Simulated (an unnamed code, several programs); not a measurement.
Energy against volume for CuI (R3m) from a database of computed structures, at fixed shape and fractional coordinates, computed by several methods (PBE and r2SCAN, where shown, with plane waves in the unnamed code); the cell shown is that of r2SCAN. With free coordinates or axes held, a curve is too stiff, and on another method's shape its minimum isn't the method's own volume. The symmetry is R3m (No. 160, trigonal); conventional cell a = 4.253 Å, c = 41.871 Å, 27.33 Å³ an atom. Cu has 4 I at 2.60–2.61 Å; Cu has 4 I at 2.61 Å; I has 4 Cu at 2.60–2.61 Å; I has 4 Cu at 2.61 Å. No spin polarisation and no zero-point or thermal motion. Energies count from each curve's lowest point; fits are third-order Birch-Murnaghan.

```cif
data_structure
_symmetry_space_group_name_H-M 'R3m:H'
_symmetry_Int_Tables_number 160
_cell_length_a 4.2533
_cell_length_b 4.2533
_cell_length_c 41.8709
_cell_angle_alpha 90.000
_cell_angle_beta 90.000
_cell_angle_gamma 120.000
_cell_volume 655.98
loop_
_atom_site_label
_atom_site_type_symbol
_atom_site_symmetry_multiplicity
_atom_site_Wyckoff_symbol
_atom_site_fract_x
_atom_site_fract_y
_atom_site_fract_z
_atom_site_occupancy
Cu1 Cu 3 a 0.66667 0.33333 0.06297 1
Cu2 Cu 3 a 0.33333 0.66667 0.22923 1
Cu3 Cu 3 a 0.00000 0.00000 0.31287 1
Cu4 Cu 3 a 0.00000 0.00000 0.14601 1
I1 I 3 a 0.66667 0.33333 0.12510 1
I2 I 3 a 0.33333 0.66667 0.29163 1
I3 I 3 a 0.33333 0.66667 0.04182 1
I4 I 3 a 0.00000 0.00000 0.20824 1
```

light PBE (260 eV and a coarse mesh), on the shape of the cell shown:
```
V (Å³/atom)  E (meV/atom)
     25.146         49.10
     26.239         31.83
     27.333          0.00
     28.426          0.05
     29.519          9.12
     30.612          4.57
```
The points scatter about the fit by more than 0.3 meV an atom, since at so low a cutoff the number of plane waves jumps with the volume, so no fit is quoted.

Problem. PBE, on the shape of its own relaxed cell, gives
```tsv
V (Å³/atom)	E (meV/atom)
26.411	13.84
27.254	3.22
28.097	0.00
28.940	2.91
29.783	10.92
```
What equilibrium volume and bulk modulus follow?

Solution. V₀ = 28.09 Å³ an atom and B₀ = 39 GPa.

r2SCAN, on the shape of its own relaxed cell:
```csv
V (Å³/atom),E (meV/atom)
25.693,15.00
26.513,3.47
27.333,0.00
28.153,3.24
28.973,12.05
```
V₀ = 27.32 Å³ an atom and B₀ = 44 GPa.

Wall times with 8 atoms in the input, where recorded: PBE single point (11 runs), 4.8 to 21 s each; r2SCAN single point (5 runs), 42 to 50 s each. They ran on 2 threads of Intel Xeon at 2.6 GHz (Ice Lake). Launch command: `dft run input.yaml --threads 2 --pin off --max-ram 3686MiB --backend cpu --events-out ev --progress --plain --runs-dir out`. This isn't a like-for-like benchmark. The hosts were shared, so the times are rough. The unnamed code was a development build.
